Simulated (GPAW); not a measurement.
# BN (P1) in GPAW: reference runs

How does BN come out in PBE? The cell is run as given.

All numbers are computed with GPAW 26.7.0; they aren't measurements. Logs are shortened: lines on timing, memory, paths and dates and some standing lists are left out, and cuts for length are marked. The log counts tension as positive stress, the text compression.

### Step 1. The cell of the first run

The typed cell holds 2 atoms: a = 2.846 Å, b = 2.565 Å, c = 2.364 Å, α = 54.54°, β = 65.74°, γ = 56.38°.

The cell comes from a database or a generator and needn't be the stable form of this composition.

### Step 2. Single point, PBE (cell sheared at random, sigma 0.1, atoms nudged by 0.01 Å)

run.py

```python
from ase import Atoms
from ase.dft.bandgap import bandgap
from ase.io import write
from ase.units import Bohr, GPa
from gpaw import GPAW, PW
from gpaw.elf import elf_from_dft_calculation

atoms = Atoms(['B', 'N'],
              cell=[[-0.16677733, 1.82453553, 2.17833454],
                    [1.74589359, 0.13819903, 1.87335818],
                    [1.7792443, 1.55290988, 0.10484832]],
              scaled_positions=[[0.00435072, 0.99683766, 0.99671018],
                                [0.74564928, 0.75316234, 0.75328982]],
              pbc=True)

calc = GPAW(mode=PW(800),
            xc='PBE',
            kpts={'size': (11, 14, 14), 'gamma': True},
            occupations={'name': 'fermi-dirac', 'width': 0.05},
            nbands=11,
            convergence={'density': 1e-05, 'energy': 1e-05},
            maxiter=150,
            txt='gpaw.txt')
atoms.calc = calc
energy = atoms.get_potential_energy()
forces = atoms.get_forces()
stress = atoms.get_stress()
calc.write('gs.gpw')
write('result.traj', atoms)
print(f'Energy: {energy:.6f} eV')
print('Forces (eV/A):')
print(forces.round(4))
print('Stress (GPa):', (stress / GPa).round(3))
print('Fermi level:', round(calc.get_fermi_level(), 4), 'eV')
print(f'Gap: {bandgap(calc)[0]:.4f} eV, direct: {bandgap(calc, direct=True)[0]:.4f} eV')

# fields on the real-space grid
write('density.cube', atoms, data=calc.get_pseudo_density() * Bohr**3)
write('potential.cube', atoms, data=calc.get_electrostatic_potential())
write('elf.cube', atoms, data=elf_from_dft_calculation(calc).data)
```

Potentials or basis: GPAW PAW data sets (gpaw-data 1.2.1), pw.

The run is started by

```bash
$ OMP_NUM_THREADS=1 python run.py
```

gpaw.txt:

```text
__  _  _
 | _ |_)|_||  |
 |__||  | ||/\| - 26.7.0

Input parameters:
  mode=PW(ecut=800.0),
  convergence={'density': 1e-05, 'energy': 1e-05},
  kpts=MonkhorstPack(size=(11, 14, 14), gamma=True),
  maxiter=150,
  nbands=11,
  occupations=Occupations(name='fermi-dirac', width=0.05),
  xc=XC(name='PBE')

Diagonalizing LCAO Hamiltonian
Converting LCAO to pw mode

        N
         B

Atoms  # Å, Bohr magnetons
|   | symbol |        x |        y |        z |    initial magnetic moments |
|---|--------|----------|----------|----------|-----------------------------|
| 0 |      B | 3.513038 | 1.693501 | 1.981415 | ( 0.0000,  0.0000,  0.0000) |
| 1 |      N | 2.530871 | 2.634341 | 3.114198 | ( 0.0000,  0.0000,  0.0000) |

Unit cell  # Å
| periodic |         x |        y |        z |  lengths |    angles |
|----------|-----------|----------|----------|----------|-----------|
|      yes | -0.166777 | 1.824536 | 2.178335 | 2.846381 | 54.535168 |
|      yes |  1.745894 | 0.138199 | 1.873358 | 2.564511 | 65.736944 |
|      yes |  1.779244 | 1.552910 | 0.104848 | 2.363944 | 56.378780 |

Number of symmetries: 1
Symmetry operations  # r_c * U_cc + t_c -> r_c
|   | kind |            matrix            |
|---|------|------------------------------|
| 0 |  E   |  1, 0, 0,  0, 1, 0,  0, 0, 1 |

BZ-sampling:
  Number of BZ points: 2156
  Number of IBZ points: 1080

  Monkhorst-Pack size: [11, 14, 14]
  Monkhorst-Pack shift: [0.0, 0.03571428571428571, 0.03571428571428571]

K-points  # in reciprocal-cell coordinates
|      |                                coordinates |     weight |
|------|--------------------------------------------|------------|
|    0 | (  0.00000000,   0.00000000,   0.00000000) | 0.00046382 |
|    1 | (  0.00000000,   0.00000000,   0.07142857) | 0.00092764 |
|    2 | (  0.00000000,   0.00000000,   0.14285714) | 0.00092764 |
|    3 | (  0.00000000,   0.00000000,   0.21428571) | 0.00092764 |
|    4 | (  0.00000000,   0.00000000,   0.28571429) | 0.00092764 |
|    5 | (  0.00000000,   0.00000000,   0.35714286) | 0.00092764 |
|    6 | (  0.00000000,   0.00000000,   0.42857143) | 0.00092764 |
|    7 | (  0.00000000,   0.00000000,   0.50000000) | 0.00046382 |
|    8 | (  0.00000000,   0.07142857,  -0.42857143) | 0.00092764 |
|    9 | (  0.00000000,   0.07142857,  -0.35714286) | 0.00092764 |
|  ... |                                            |            |
| 1079 | (  0.45454545,   0.50000000,   0.50000000) | 0.00092764 |

Plane wave coefficients: 610
Cutoff: 800.0 eV

Spin-components: 1 (collinear spins)
Bands:           11
Projectors:      10
Spin-degeneracy: 2
Datatype:        complex128

Parallelization:
  kpt:    1
  domain: 1
  band:   1

Density:
  Valence electrons: 8.0
  Components: 1
  Grid points: [20 18 16]
  Charge: 0.0  # |e|

Potential:
  Grid points: [20 18 16]

species:
  B:
    name:    Boron
    Z:       5.0
    valence: 3
    core:    2
    charge:  0.0  # [|e|]
    compensation charges:
      type: gauss
      rc: 0.20  # [Å]
      lmax: 2
    cutoffs:
      filter: 1.14  # [Å]
      core: 1.38  # [Å]
    projectors
    | kind |    occ | energy [eV] | rcut [Å] |
    |------|--------|-------------|----------|
    |   2s |  2.000 |      -9.443 |    0.635 |
    |   2p |  1.000 |      -3.606 |    0.635 |
    |    s |        |      17.768 |    0.635 |
    |    p |        |      23.605 |    0.635 |
    |    d |        |       0.000 |    0.635 |

    Using partial waves for B as LCAO basis

  N:
    name:    Nitrogen
    Z:       7.0
    valence: 5
    core:    2
    charge:  0.0  # [|e|]
    compensation charges:
      type: gauss
      rc: 0.18  # [Å]
      lmax: 2
    cutoffs:
      filter: 1.11  # [Å]
      core: 0.96  # [Å]
    projectors
    | kind |    occ | energy [eV] | rcut [Å] |
    |------|--------|-------------|----------|
    |   2s |  2.000 |     -18.583 |    0.603 |
    |   2p |  3.000 |      -7.089 |    0.529 |
    |    s |        |       8.629 |    0.603 |
    |    p |        |      20.123 |    0.529 |
    |    d |        |       0.000 |    0.577 |

    Using partial waves for N as LCAO basis

Reference energy: -2151.211071  # eV

eigensolver:
  PPCG
  Converge bands: occupied
  niter=2

density mixing:
  MSR1-Mixer
  Pratt-step length: 0.05
  Maximum mixing coefficient: 0.75
  Old densities: 10
  SVD Regularization: 0.005
  Good broyden scale: 1.0
  Trust region scale: 1.0
  Backstep threshold: 4.0
  History deletion threshold: 6.0
  Fourier metric: weight=20.0, sigma=0.015

occupation numbers:
  Fermi-Dirac:
    width: 0.0500  # eV

poisson solver:
  ecut: 6400.0  # eV

xc functional:
  name: PBE with 2 nearest neighbor stencil

convergence criteria:
- Maximum integral of absolute [dens]ity change: 1e-05 electrons / valence electron
- Maximum [total energy] change in last 3 cyles: 1e-05 eV / valence electron
- Maximum integral of absolute [eigenst]ate change: 4e-08 eV^2 / valence electron
maximum number of iterations: 150

SCF iterations
|iter     | |      energy | eigst |  dens |
|---------|-|-------------|-------|-------|
|iter:   1| |  -17.098088 | +0.17 |       |
|iter:   2| |  -16.865935 | -2.00 | -0.71 |
|iter:   3| |  -15.995129 | -1.30 | -0.75 |
|iter:   4| |  -15.982806 | -2.73 | -1.37 |
|iter:   5| |  -15.982389 | -3.41 | -1.79 |
|iter:   6| |  -15.982504 | -4.95 | -2.48 |
|iter:   7| |  -15.982506 | -6.73 | -3.34 |
|iter:   8| |  -15.982506c| -7.88c| -3.97 |
|iter:   9| |  -15.982506c| -7.84c| -4.72 |
|iter:  10| |  -15.982506c| -9.07c| -5.59c|

Converged in 10 steps
Energy contributions relative to reference atoms: (reference = -2151.211071)

Energy contributions:
  Kinetic:          20.933433
  Coulomb:         -18.148614
  Zero:              0.098204
  External:          0.000000
  Xc:              -18.865529
  Entropy:          -0.000000
  Spinorbit:         0.000000
  ----------------------------
  Free energy:     -15.982506
  Extrapolated:    -15.982506

dipole moment: (7.769486, 1.402993, 1.620736)  # |e|*Ang

Fermi level: 12.506
Eigenvalues  # (at kpt = [0.000, 0.000, 0.000])
| band index |      eig [eV] | occ [0-2] |
|------------|---------------|-----------|
|          0 |       -10.144 |     2.000 |
|          1 |         9.164 |     2.000 |
|          2 |        10.095 |     2.000 |
|          3 |        11.874 |     2.000 |
|          4 |        14.045 |     0.000 |
|          5 |        19.011 |     0.000 |
|          6 |        22.895 |     0.000 |
|          7 |        25.263 |     0.000 |
|          8 |        34.638 |     0.000 |
|          9 |        34.885 |     0.000 |
|         10 |        37.082 |     0.000 |

Gap: 1.256 eV
Transition (v -> c):
  (s=0, k=0, n=3, [0.00, 0.00, 0.00]) -> (s=0, k=981, n=4, [0.45, 0.00, 0.50])
Direct/indirect transitions are different
Direct gap: 2.171 eV
Transition at: (s=0, k=0, n=3, [0.00, 0.00, 0.00])

Forces  # eV/Ang
|        x |        y |        z |
|----------|----------|----------|
|  0.52892 | -0.31353 | -1.36162 |  # B    0
| -0.52917 |  0.31346 |  1.36160 |  # N    1

Stress tensor  # eV/Ang^3
|         x |         y |         z |
|-----------|-----------|-----------|
| -0.106439 | -0.204067 | -0.219380 |
| -0.204067 | -0.499893 |  0.649730 |
| -0.219380 |  0.649730 |  0.079144 |

# Writing to gs.gpw (mode='')
```

stdout:

```text
Energy: -15.982506 eV
Forces (eV/A):
[[ 0.5289 -0.3135 -1.3616]
 [-0.5292  0.3135  1.3616]]
Stress (GPa): [-17.053 -80.092  12.68  104.098 -35.149 -32.695]
Fermi level: 12.5062 eV
Gap: 1.2565 eV, direct: 2.1711 eV
```

Wall time 2.1 min (1 thread of Arm Neoverse V2, shared host); peak memory 0.38 GiB.

What came out:

* Free energy: -15.9825 eV
* Pressure: 28.2 GPa
* Largest force: 1.494 eV/Å
* Band gap on the k mesh: 1.26 eV, indirect (least direct gap 2.17 eV)

Forces on the atoms (eV/Å):
```
B    0.529 -0.314 -1.362
N   -0.529  0.313  1.362
```

Levels at points of the mesh, in eV from the valence-band top:
```
           k point  band 1  band 2  band 3  band 4  band 5  band 6  band 7
(0.00, 0.00, 0.00)  -22.02   -2.71   -1.78    0.00    2.17    7.14   11.02
(0.00, 0.00, 0.50)  -16.45  -11.83   -5.44   -2.26    5.33    7.83   10.18
(0.00, 0.50, 0.00)  -16.59  -11.84   -5.71   -2.54    2.71    9.41   12.03
(0.00, 0.50, 0.50)  -16.72  -10.89   -7.68   -3.24    1.57   11.88   13.60
```

Caveat: the pressure on the cell as given is tens of GPa; an odd mesh through Γ misses points on the zone boundary, where band edges often lie; forces of over 1 eV/Å show positions far from the minimum, so gaps and moduli don't describe the material at rest.
